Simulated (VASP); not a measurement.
# GaS in VASP: further runs, part 2 of 3

VASP 6.6.1. The steps go on from the part before.

## 3. Relaxation of cell and atoms, PBE

This run uses another cell than the first one, of 64.51 Å³/atom, 1.023 times its volume.

INCAR reads:

```
SYSTEM = GaS
PREC = Accurate
ENCUT = 600
EDIFF = 1E-7
ISMEAR = 0
SIGMA = 0.03
LREAL = .False.
LASPH = .True.
NELM = 80
ALGO = Normal
ISIF = 3
LWAVE = .False.
LCHARG = .False.
GGA = PE
IBRION = 2
NSW = 90
EDIFFG = -0.005
LATTICE_CONSTRAINTS = .TRUE. .TRUE. .FALSE.
```

KPOINTS reads:

```
regular mesh
0
Gamma
  12 12 1
  0 0 0
```

POSCAR reads:

```
GaS                                     
1.0
    3.6268525915      0.0000000000      0.0000000000
   -1.8134262958      3.1409464774      0.0000000000
    0.0000000000      0.0000000000     22.6500000000
  S               Ga            
     2     2
Direct
     0.3333333300000021    0.6666666699999979    0.3974833329025454
     0.3333333300000021    0.6666666699999979    0.6025166670974548
     0.6666666699999979    0.3333333300000021    0.4454204937003599
     0.6666666699999979    0.3333333300000021    0.5545795062996404
```

Potentials or basis: VASP PAW PBE potentials, release 64 (S, Ga_d).

Launch:

```
> cat potpaw_PBE.64/S/POTCAR potpaw_PBE.64/Ga_d/POTCAR > POTCAR
> mpirun -np 1 vasp_std > vasp.out
```

OUTCAR:

```text
SYSTEM = GaS
   PREC = Accurate
   ENCUT = 600
   EDIFF = 1E-7
   ISMEAR = 0
   LREAL = .False.
   LASPH = .True.
   NELM = 80
   ISIF = 3
   GGA = PE
   IBRION = 2
   NSW = 90
   EDIFFG = -0.005

 ion  position               nearest neighbor table
   1  0.333  0.667  0.397-   3 2.36   3 2.36   3 2.36
   2  0.333  0.667  0.603-   4 2.36   4 2.36   4 2.36
   3  0.667  0.333  0.445-   1 2.36   1 2.36   1 2.36   4 2.47
   4  0.667  0.333  0.555-   2 2.36   2 2.36   2 2.36   3 2.47

  LATTYP: Found a hexagonal cell.
 ALAT       =     3.6268525915
 C/A-ratio  =     6.2450842510

  Lattice vectors:

 A1 = (   3.6268525915,   0.0000000000,   0.0000000000)
 A2 = (  -1.8134262958,   3.1409464774,   0.0000000000)
 A3 = (   0.0000000000,   0.0000000000,  22.6500000000)

Analysis of symmetry for initial positions (statically):
=====================================================================
 Subroutine PRICEL returns:
 Original cell was already a primitive cell.

 Routine SETGRP: Setting up the symmetry group for a
 hexagonal supercell.

 Subroutine GETGRP returns: Found 12 space group operations
 (whereof 12 operations were pure point group operations)
 out of a pool of 24 trial point group operations.

The static configuration has the point symmetry D_3h.

Analysis of symmetry for dynamics (positions and initial velocities):
=====================================================================
 Subroutine PRICEL returns:
 Original cell was already a primitive cell.

 Routine SETGRP: Setting up the symmetry group for a
 hexagonal supercell.

 Subroutine GETGRP returns: Found 12 space group operations
 (whereof 12 operations were pure point group operations)
 out of a pool of 24 trial point group operations.

The dynamic configuration has the point symmetry D_3h.

 Subroutine INISYM returns: Found 12 space group operations
 (whereof 12 operations are pure point group operations),
 and found     1 'primitive' translations

----------------------------------------------------------------------------------------

                                     Primitive cell

  volume of cell :     258.0231

  direct lattice vectors                    reciprocal lattice vectors
     3.626852592  0.000000000  0.000000000     0.275721159  0.159187685  0.000000000
    -1.813426296  3.140946477  0.000000000     0.000000000  0.318375371  0.000000000
     0.000000000  0.000000000 22.650000000     0.000000000  0.000000000  0.044150110

  length of vectors
     3.626852592  3.626852589 22.650000000     0.318375371  0.318375371  0.044150110

  position of ions in fractional coordinates (direct lattice)
     0.333333330  0.666666670  0.397483333
     0.333333330  0.666666670  0.602516667
     0.666666670  0.333333330  0.445420494
     0.666666670  0.333333330  0.554579506

  ion indices of the primitive-cell ions
   primitive index   ion index
                 1           1
                 2           2
                 3           3
                 4           4

----------------------------------------------------------------------------------------

 KPOINTS: regular mesh

Automatic generation of k-mesh.
 Grid dimensions read from file:
 generate k-points for:   12   12    1

 Generating k-lattice:

  Cartesian coordinates                     Fractional coordinates (reciprocal lattice)
     0.022976763  0.013265640  0.000000000     0.083333333  0.000000000  0.000000000
     0.000000000  0.026531281  0.000000000     0.000000000  0.083333333  0.000000000
     0.000000000  0.000000000  0.044150110     0.000000000  0.000000000  1.000000000

  Length of vectors
     0.026531281  0.026531281  0.044150110

  Shift w.r.t. Gamma in fractional coordinates (k-lattice)
     0.000000000  0.000000000  0.000000000

 Subroutine IBZKPT returns following result:
 ===========================================

 Found     19 irreducible k-points:

 Following reciprocal coordinates:
            Coordinates               Weight
  0.000000  0.000000  0.000000      1.000000
  0.083333 -0.000000  0.000000      6.000000
  0.166667 -0.000000  0.000000      6.000000
  0.250000  0.000000  0.000000      6.000000
  0.333333 -0.000000  0.000000      6.000000
  0.416667  0.000000  0.000000      6.000000
[... 11 lines left out ...]
  0.333333  0.250000  0.000000     12.000000
  0.333333  0.333333  0.000000      2.000000
   k-points           NKPTS =     19   k-points in BZ     NKDIM =     19   number of bands    NBANDS=     23
   number of dos      NEDOS =    301   number of ions     NIONS =      4
   total plane-waves  NPLWV = 172800
   dimension x,y,z NGX =    30 NGY =   30 NGZ =  192
   dimension x,y,z NGXF=    60 NGYF=   60 NGZF=  384
   ions per type =               2   2
   NGX,Y,Z   is equivalent  to a cutoff of  13.75, 13.75, 14.09 a.u.
   NGXF,Y,Z  is equivalent  to a cutoff of  27.50, 27.50, 28.18 a.u.
 SYSTEM =  GaS
   PREC   = accura    normal or accurate (medium, high low for compatibility)
   ISTART =      0    job   : 0-new  1-cont  2-samecut
   ICHARG =      2    charge: 1-file 2-atom 10-const
   ISPIN  =      1    spin polarized calculation?
   LNONCOLLINEAR =      F non collinear calculations
   LSORBIT =      F    spin-orbit coupling
   LASPH  =      T    aspherical Exc in radial PAW
   ENCUT  =  600.0 eV  44.10 Ry    6.64 a.u.   7.24  7.24 45.24*2*pi/ulx,y,z
   NELM   =     80;   NELMIN=  2; NELMDL= -5     # of ELM steps
   EDIFF  = 0.1E-06   stopping-criterion for ELM
   LREAL  =      F    real-space projection
   EDIFFG = -.5E-02   stopping-criterion for IOM
   NSW    =     90    number of steps for IOM
   IBRION =      2    ionic relax: 0-MD 1-quasi-New 2-CG
   NFREE  =      1    steps in history (QN), initial steepest desc. (CG)
   ISIF   =      3    stress and relaxation
   ISYM   =      2    0-nonsym 1-usesym 2-fastsym
   POTIM  = 0.5000    time-step for ionic-motion
   TEBEG  =    0.0;   TEEND  =   0.0 temperature during run
   PSTRESS=    0.0 pullay stress
   NELECT =      38.0000    total number of electrons
   NUPDOWN=      -1.0000    fix difference up-down
   EMIN   =  10.00;   EMAX   =-10.00  energy-range for DOS
   EFERMI =   0.00;   METHOD = LEGACY
   ISMEAR =     0;   SIGMA  =   0.03  broadening in eV -4-tet -1-fermi 0-gaus
   EFERMI_NEDOS =   21; number of points for ismear=-14 and -15
   IALGO  =     38    algorithm
   IMIX   =      4    mixing-type and parameters
     AMIX     =   0.40;   BMIX     =  1.00
     AMIX_MAG =   1.60;   BMIX_MAG =  1.00
  volume/ion in A,a.u.               =      64.51       435.31
  Fermi-wavevector in a.u.,A,eV,Ry     =   0.864536  1.633736 10.169303  0.747423
  Thomas-Fermi vector in A             =   1.982647
   LORBIT       =      0    0 simple, 1 ext, 2 COOP (PROOUT), +10 PAW based schemes
   GGA     = PE    functional components
   LHFCALC =     F    Hartree Fock is set to
   AEXX    =    0.0000 exact exchange contribution
   IVDW    =     0    specifies the selected vdW correction
   LEPSILON=     F    determine dielectric tensor
   LRPA    =     F    only Hartree local field effects (RPA)
 conjugate gradient relaxation of ions
 non-spin polarized calculation
 Gauss-broadening in eV      SIGMA  =   0.03
  energy-cutoff  :      600.00
  volume of cell :      258.02
 maximum number of plane-waves:      8665
 NGX is ok and might be reduce to    30
   NGX = 15   NGY = 15   NGZ = 91

 number of electron      37.9999996 magnetization

 Free energy of the ion-electron system (eV)
  ---------------------------------------------------
  ext. energy  EPLUGINS =         0.00000000
  ---------------------------------------------------
  free energy    TOTEN  =       -16.66238091 eV

  energy without entropy =      -16.66238091  energy(sigma->0) =      -16.66238091

 E-fermi :  -2.8842     XC(G=0):  -3.6266

 val. band max:       -3.0436302480   @ k =   0.0833   0.0833   0.0000
 cond. band min:      -0.6512744980   @ k =   0.0000   0.0000   0.0000
 fundamental gap:      2.3923557500
 Fermi energy:        -2.8841926038

 k-point     1 :       0.0000    0.0000    0.0000
  band No.  band energies     occupation
      1     -17.3062      2.00000
      2     -17.1904      2.00000
      3     -17.1904      2.00000
      4     -17.1402      2.00000
      5     -17.1402      2.00000
      6     -17.1116      2.00000
[... 483 lines left out ...]
     22       1.9334      0.00000
     23       2.7583      0.00000

------------------------ aborting loop because EDIFF is reached ----------------------------------------

  FORCE on cell =-STRESS in cart. coord.  units (eV):
  Direction    XX          YY          ZZ          XY          YZ          ZX
  --------------------------------------------------------------------------------------
  -------------------------------------------------------------------------------------
  Total       -0.0000083     -0.0000083     -0.0318431      0.0000000      0.0000000     -0.0000000
  in kB       -0.0000514     -0.0000514     -0.1977276      0.0000000      0.0000000     -0.0000000
  external PRESSURE =      -0.0659435 kB  Pullay stress =       0.0000000 kB

 VOLUME and BASIS-vectors are now :
 -----------------------------------------------------------------------------
  energy-cutoff  :      600.00
  volume of cell :      258.02
      direct lattice vectors                 reciprocal lattice vectors
     3.626852592  0.000000000  0.000000000     0.275721159  0.159187685  0.000000000
    -1.813426296  3.140946477  0.000000000     0.000000000  0.318375371  0.000000000
     0.000000000  0.000000000 22.650000000     0.000000000  0.000000000  0.044150110

 POSITION                                       TOTAL-FORCE (eV/Angst)
 -----------------------------------------------------------------------------------
     -0.00000      2.09396      9.00300         0.000000      0.000000      0.002665
     -0.00000      2.09396     13.64700         0.000000      0.000000     -0.002665
      1.81343      1.04698     10.08877        -0.000000     -0.000000      0.001873
      1.81343      1.04698     12.56123        -0.000000     -0.000000     -0.001873
 -----------------------------------------------------------------------------------
    total drift:                                0.000003     -0.000002      0.000000

  FREE ENERGIE OF THE ION-ELECTRON SYSTEM (eV)
  ---------------------------------------------------
  free  energy   TOTEN  =       -16.6623809073 eV

  energy  without entropy=      -16.6623809073  energy(sigma->0) =      -16.66238091

 reached required accuracy - stopping structural energy minimisation
```

It took 2.6 min on 1 thread of AMD EPYC 9R45 (Zen 5), shared host; peak memory 0.42 GiB.

What came out:

| Item | Value |
| --- | --- |
| Free energy | -16.6624 eV |
| Band gap on the k mesh | 2.39 eV, indirect (least direct gap 2.50 eV) |

Forces on the atoms (eV/Å):
```
S    0.000  0.000  0.003
S    0.000  0.000 -0.003
Ga   0.000  0.000  0.002
Ga   0.000  0.000 -0.002
```

Final structure:
```cif
data_structure
_symmetry_space_group_name_H-M 'P 1'
_symmetry_Int_Tables_number 1
_cell_length_a 3.6269
_cell_length_b 3.6269
_cell_length_c 22.6500
_cell_angle_alpha 90.000
_cell_angle_beta 90.000
_cell_angle_gamma 120.000
_cell_volume 258.02
loop_
_atom_site_label
_atom_site_type_symbol
_atom_site_fract_x
_atom_site_fract_y
_atom_site_fract_z
_atom_site_occupancy
S1 S 0.33333 0.66667 0.39748 1
S2 S 0.33333 0.66667 0.60252 1
Ga1 Ga 0.66667 0.33333 0.44542 1
Ga2 Ga 0.66667 0.33333 0.55458 1
```

Caveat: the relaxation stopped at its first step, so nothing moved.

[end of part 2 of 3]
